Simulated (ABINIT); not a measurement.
# TiSe2 (P-3m1) in ABINIT: settings compared, part 2 of 2

ABINIT 10.8.3 (patched build). Earlier steps stand in the parts before.

**3. Single point, PBEsol**

The COD entry that gives the cell may itself be a prediction, so a difference from it is no test against experiment.

Input file run.abi:

```
pp_dirpath "./"
pseudos "Se.GGA_PBE-JTH.xml, Ti.GGA_PBE-JTH.xml"

acell 3.536 3.536 6.004 Angstrom
rprim
     1.0000000000     0.0000000000     0.0000000000
    -0.5000000000     0.8660254038     0.0000000000
     0.0000000000     0.0000000000     1.0000000000
ntypat 2
znucl 34 22
natom 3
typat 1 1 2
xred
     0.6666666667     0.3333333333     0.7448000000
     0.3333333333     0.6666666667     0.2552000000
     0.0000000000     0.0000000000     0.0000000000

ecut 15.0
pawecutdg 30.0

kptopt 1
ngkpt 4 4 2
nshiftk 1
shiftk 0.0 0.0 0.0

ixc -116133

nband 16
occopt 3
tsmear 0.05 eV

nstep 100
tolvrs 1.0e-9

iomode 3
prtwf 0
prtden 0
prteig 0
prtebands 0
enunit 1
prtvol 2
```

Potentials or basis: JTH PAW PBE v2.0.

Started as:

```sh
$ abinit run.abi > log 2>&1
```

run.abo:

```text
.Version 10.8.3 of ABINIT
 Symmetries : space group P-3 m 1 (#164); Bravais hP (primitive hexag.)
================================================================================
 Values of the parameters that define the memory need of the present run
     intxc =       0    ionmov =       0      iscf =      17    lmnmax =      18
     lnmax =       6     mgfft =      40  mpssoang =       3    mqgrid =    3001
     natom =       3  nloc_mem =       2    nspden =       1   nspinor =       1
    nsppol =       1      nsym =      12    n1xccc =       1    ntypat =       2
    occopt =       3   xclevel =       2
       mpw =        1224          nfft =       23040          nkpt =           8
 PAW method is used; the additional fine FFT grid is defined by:
   mgfftf=        60    nfftf =     77760
================================================================================
================================================================================

--------------------------------------------------------------------------------
------------- Echo of variables that govern the present computation ------------
--------------------------------------------------------------------------------
 -outvars: echo values of preprocessed input variables --------
            acell      6.6820715812E+00  6.6820715812E+00  1.1345915660E+01 Bohr
              amu      7.89600000E+01  4.78800000E+01
             ecut      1.50000000E+01 Hartree
           enunit           1
              ixc     -116133
         kptrlatt        4    0    0      0    4    0      0    0    2
          kptrlen      2.26918313E+01
            natom           3
            nband          16
[... 272 lines left out ...]
iteration_state     : {dtset: 1, }
comment             : 'Components of total free energy, including PAW core contributions'
Total energy        : -5.70987665790944E+03
Total energy DC     : -5.70987665458919E+03
Total energy (eV)   : -1.55373659155285E+05
Total energy DC (eV): -1.55373659064936E+05
...

 Cartesian components of stress tensor (hartree/bohr^3)
  sigma(1 1)=  1.07258071E-04  sigma(3 2)=  0.00000000E+00
  sigma(2 2)=  1.07258071E-04  sigma(3 1)=  0.00000000E+00
  sigma(3 3)=  1.41708187E-05  sigma(2 1)=  0.00000000E+00

-Cartesian components of stress tensor (GPa)         [Pressure= -2.2427E+00 GPa]
- sigma(1 1)=  3.15564141E+00  sigma(3 2)=  0.00000000E+00
- sigma(2 2)=  3.15564140E+00  sigma(3 1)=  0.00000000E+00
- sigma(3 3)=  4.16919880E-01  sigma(2 1)=  0.00000000E+00

== END DATASET(S) ==============================================================
================================================================================

 -outvars: echo values of variables after computation  --------
            acell      6.6820715812E+00  6.6820715812E+00  1.1345915660E+01 Bohr
           etotal     -7.7878743392E+01
            fcart     -2.6864375720E-29 -1.5510154553E-29 -7.9958592273E-04
                       5.3728751439E-29  3.1020309106E-29  7.9958592273E-04
                      -2.6864375720E-29 -1.5510154553E-29 -0.0000000000E+00
            rprim      1.0000000000E+00  0.0000000000E+00  0.0000000000E+00
                      -5.0000000000E-01  8.6602540380E-01  0.0000000000E+00
                       0.0000000000E+00  0.0000000000E+00  1.0000000000E+00
           strten      1.0725807135E-04  1.0725807095E-04  1.4170818700E-05
                       0.0000000000E+00  0.0000000000E+00  0.0000000000E+00
           xangst      1.7680000000E+00  1.0207552759E+00  4.4717792000E+00
                      -4.5709895909E-16  2.0415105519E+00  1.5322208000E+00
                       0.0000000000E+00  0.0000000000E+00  0.0000000000E+00
             xred      6.6666666667E-01  3.3333333333E-01  7.4480000000E-01
                       3.3333333333E-01  6.6666666667E-01  2.5520000000E-01
                       0.0000000000E+00  0.0000000000E+00  0.0000000000E+00
 Calculation completed.
```

What came out:

* Free energy: -2119.1886 eV
* Pressure: -2.2 GPa
* Largest force: 0.041 eV/Å
* Band gap on the k mesh: none (metal or under the smearing width)
* Valence electrons inside the program's atomic spheres: Se 3.96; Ti 10.12

Forces in eV/Å, atoms in the order of the input:
```
Se   0.000  0.000 -0.041
Se   0.000  0.000  0.041
Ti   0.000  0.000  0.000
```

Caveat: the k mesh is coarse (spacing up to 0.52 Å⁻¹), so the values aren't converged; the PAW data sets were made with another functional, which shifts forces and pressure a little; this functional lacks dispersion, which binds the layers, so the pressure and a relaxed spacing across them are unreliable.

**4. Single point, r2SCAN**

run.abi, as its differences from that of step 3:

```diff
@@ -3,3 +3,3 @@
 
-acell 3.536 3.536 6.004 Angstrom
+acell 6.6820715767 6.6820715767 11.3459156523
 rprim
@@ -17,7 +17,7 @@
 
-ecut 15.0
-pawecutdg 30.0
+ecut 18.0
+pawecutdg 36.0
 
 kptopt 1
-ngkpt 4 4 2
+ngkpt 5 5 3
 nshiftk 1
@@ -25,3 +25,5 @@
 
-ixc -116133
+ixc -497498
+usekden 1
+pawxcdev 0
 
@@ -32,3 +34,3 @@
 nstep 100
-tolvrs 1.0e-9
+tolvrs 1.0e-7
 
@@ -40,2 +42 @@
 enunit 1
-prtvol 2
```

Potentials or basis: JTH PAW PBE v2.0.

Started as:

```sh
$ abinit run.abi > log 2>&1
```

run.abo:

```text
.Version 10.8.3 of ABINIT
 Symmetries : space group P-3 m 1 (#164); Bravais hP (primitive hexag.)
================================================================================
 Values of the parameters that define the memory need of the present run
     intxc =       0    ionmov =       0      iscf =      17    lmnmax =      18
     lnmax =       6     mgfft =      45  mpssoang =       3    mqgrid =    3065
     natom =       3  nloc_mem =       2    nspden =       1   nspinor =       1
    nsppol =       1      nsym =      12    n1xccc =       1    ntypat =       2
    occopt =       3   xclevel =       2
       mpw =        1615          nfft =       32805          nkpt =          12
 PAW method is used; the additional fine FFT grid is defined by:
   mgfftf=        64    nfftf =    102400
================================================================================
================================================================================

[... 262 lines left out ...]

== END DATASET(S) ==============================================================
================================================================================

 -outvars: echo values of variables after computation  --------
            acell      6.6820715767E+00  6.6820715767E+00  1.1345915652E+01 Bohr
           etotal     -5.4032335381E+01
            fcart      2.6864375738E-28 -2.1714216389E-28  1.7007442844E-03
                      -2.1491500590E-28  2.4816247302E-28 -1.7007442844E-03
                      -5.3728751476E-29 -3.1020309127E-29 -0.0000000000E+00
            rprim      1.0000000000E+00  0.0000000000E+00  0.0000000000E+00
                      -5.0000000000E-01  8.6602540380E-01  0.0000000000E+00
                       0.0000000000E+00  0.0000000000E+00  1.0000000000E+00
           strten      2.2209080646E-06  2.2209076707E-06 -1.7980934149E-05
                       0.0000000000E+00  0.0000000000E+00  0.0000000000E+00
           xangst      1.7679999988E+00  1.0207552753E+00  4.4717791970E+00
                      -6.4524097800E-17  2.0415105505E+00  1.5322207990E+00
                       0.0000000000E+00  0.0000000000E+00  0.0000000000E+00
             xred      6.6666666667E-01  3.3333333333E-01  7.4480000000E-01
                       3.3333333333E-01  6.6666666667E-01  2.5520000000E-01
                       0.0000000000E+00  0.0000000000E+00  0.0000000000E+00
 Calculation completed.
```

Results:

* Free energy: -1470.2947 eV
* Pressure: 0.1 GPa
* Largest force: 0.087 eV/Å
* Band gap on the k mesh: none (metal or under the smearing width)
* Valence electrons inside the program's atomic spheres: Se 4.01; Ti 10.07

Forces on the atoms (eV/Å):
```
Se   0.000  0.000  0.087
Se   0.000  0.000 -0.087
Ti   0.000  0.000  0.000
```

Caveat: the k mesh is coarse (spacing up to 0.41 Å⁻¹), so the values aren't converged; totals of a meta-GGA on PAW files have another zero than those of a GGA; the PAW data sets were made with another functional, which shifts forces and pressure a little.

**5. Overview**

```tsv
level	k mesh	cutoff (eV)	fine-grid cutoff	mesh quality	gap on the mesh (eV)	pressure (GPa)	largest force (eV/Å)
PBEsol	12 × 12 × 6	408	816.342 eV	not flagged	none	-2.2	0.07
PBEsol	4 × 4 × 2	408	816.342 eV	coarse	none	-2.2	0.04
r2SCAN	5 × 5 × 3	490	979.61 eV	coarse	none	0.1	0.09
```

Alike in all rows: task single point; potentials or basis JTH PAW PBE v2.0; no spin polarisation; cell as given; smearing fermi-dirac 0.05 eV.

Caveats: some runs use coarse meshes; the PAW data sets were made with another functional, which shifts forces and pressure a little; this functional lacks dispersion, which binds the layers, so the pressure and a relaxed spacing across them are unreliable (some runs); totals of a meta-GGA on PAW files have another zero than those of a GGA (some runs).

Total energies depend on the potentials used, so only differences within one code and one set of settings carry meaning.
